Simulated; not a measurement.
## Band structure of Si

```
Si
1.0
    -2.37137    2.37137    1.32927
     2.37137   -2.37137    1.32927
     2.37137    2.37137   -1.32927
Si
2
Direct
  0.25000 0.75000 0.50000
  0.50000 0.50000 0.00000
```

Atoms are numbered in the order listed.

Conventional cell: a = 4.743 Å, b = 4.743 Å, c = 2.659 Å, α = 90.00°, β = 90.00°, γ = 90.00°. Around Si (atom 1) lie 6 Si at 2.46 to 2.66 Å.

Structure from Materials Project entry mp-92 (possibly hypothetical), not relaxed further.

The calculation used DFT, r2SCAN, all-electron LAPW, scalar-relativistic.

The runs use a Γ-centred 16×16×16 k mesh, Fermi–Dirac smearing of 0.08 eV, basis error target 0.25 meV/atom, no spin polarisation.

Points in fractions of the reciprocal vectors of this cell: Γ (0, 0, 0), X (0, 0, 0.5), M (-0.5, 0.5, 0.5), Z (0.329, 0.329, -0.329), Z0 (-0.329, 0.671, 0.329), P (0.25, 0.25, 0.25). The path joins them by straight lines in the order Γ–X–M–Γ–Z–Z0–M–X–P; legs that retrace an earlier one aren't tabulated. Energies are in eV from the Fermi level.

Task: Metal or insulator at this level of theory?

Result: No gap opens: metallic or semimetallic.

Task: Tabulate bands 9 to 14, counted from the lowest band of the run, along the path.

Result: 
```csv
k (1/Å),point,band 9,band 10,band 11,band 12,band 13,band 14
0.00,Γ,-14.68,-2.68,-2.68,-1.68,1.84,7.91
0.13,,-14.61,-3.71,-2.62,-0.93,2.29,7.16
0.27,,-14.41,-5.16,-2.43,-0.22,3.53,5.91
0.40,,-14.06,-6.60,-2.12,0.33,4.64,5.24
0.54,,-13.58,-7.95,-1.68,0.88,3.42,6.08
0.67,,-12.97,-9.20,-1.13,1.50,2.29,4.99
0.80,,-12.22,-10.33,-0.45,1.27,2.23,3.98
0.94,X,-11.34,-11.34,0.35,0.35,3.05,3.05
1.07,,-11.27,-11.27,-0.44,-0.44,3.89,3.89
1.20,,-11.07,-11.07,-1.82,-1.82,5.28,5.28
1.34,,-10.74,-10.74,-3.22,-3.22,6.14,6.14
1.47,,-10.29,-10.29,-4.53,-4.53,6.19,6.19
1.61,,-9.73,-9.73,-5.72,-5.72,6.04,6.04
1.74,,-9.10,-9.10,-6.73,-6.73,5.92,5.92
1.87,M,-8.71,-8.71,-7.25,-7.25,5.87,5.87
2.06,,-9.86,-8.57,-7.12,-5.85,5.93,5.99
2.25,,-11.29,-8.16,-6.74,-3.70,6.03,6.33
2.44,,-12.49,-7.48,-6.13,-1.30,5.60,6.90
2.63,,-13.45,-6.54,-5.28,1.28,3.92,6.72
2.82,,-14.13,-5.35,-4.26,1.81,3.94,4.44
3.01,,-14.54,-3.93,-3.22,-0.22,2.64,6.46
3.20,Γ,-14.68,-2.68,-2.68,-1.68,1.84,7.91
3.42,,-14.49,-2.53,-2.53,-1.51,2.03,6.99
3.64,,-13.92,-2.09,-2.09,-1.01,2.59,4.51
3.86,,-12.98,-1.47,-1.47,-0.32,1.84,2.27
4.09,,-11.67,-1.13,-1.13,-0.93,-0.59,1.66
4.31,,-10.01,-2.89,-2.73,-2.04,-2.04,2.99
4.53,,-8.06,-4.70,-4.48,-3.53,-3.53,4.56
4.75,Z,-6.70,-6.21,-4.97,-4.91,-4.91,6.70
4.97,,-7.17,-6.33,-5.15,-4.17,-2.87,4.19
5.19,,-7.77,-6.93,-4.15,-3.17,-0.59,2.37
5.40,,-8.10,-7.26,-2.79,-2.18,-0.99,1.47
5.62,,-8.10,-7.26,-2.79,-2.18,-0.99,1.47
5.84,,-7.77,-6.93,-4.15,-3.17,-0.59,2.37
6.05,,-7.17,-6.33,-5.15,-4.17,-2.87,4.19
6.27,Z0,-6.70,-6.21,-4.97,-4.91,-4.91,6.70
6.39,,-7.05,-6.86,-5.52,-5.52,-3.89,7.91
6.50,,-7.52,-7.42,-6.04,-6.04,-2.51,9.05
6.62,,-7.94,-7.88,-6.47,-6.47,-1.00,10.13
6.73,,-8.28,-8.24,-6.81,-6.81,0.61,10.69
6.85,,-8.52,-8.50,-7.05,-7.05,2.30,9.49
6.96,,-8.67,-8.65,-7.20,-7.20,4.06,7.71
7.08,M,-8.71,-8.71,-7.25,-7.25,5.87,5.87
8.02,X,-11.34,-11.34,0.35,0.35,3.05,3.05
8.19,,-11.23,-11.23,0.41,0.41,3.12,3.12
8.35,,-10.90,-10.90,0.53,0.53,3.18,3.18
8.52,,-10.37,-10.37,0.27,0.27,2.60,2.60
8.69,,-9.62,-9.62,-1.06,-1.06,2.60,2.60
8.86,,-8.67,-8.67,-2.79,-2.79,3.22,3.22
9.03,,-7.55,-7.55,-4.44,-4.44,3.99,3.99
9.20,P,-6.64,-6.64,-5.54,-5.54,4.41,4.41
```

The run behind this (2 atoms in its input) took 81 s (wall time) on one thread of Intel Xeon Platinum 8259CL (Skylake/Cascade Lake), with a peak memory of 0.76 GiB. The command was `dft run input.yaml --threads 1 --pin off --max-ram 2048MiB --backend cpu --events-out ev --progress --plain --runs-dir out`. The host was shared with other jobs. The program was a development build.
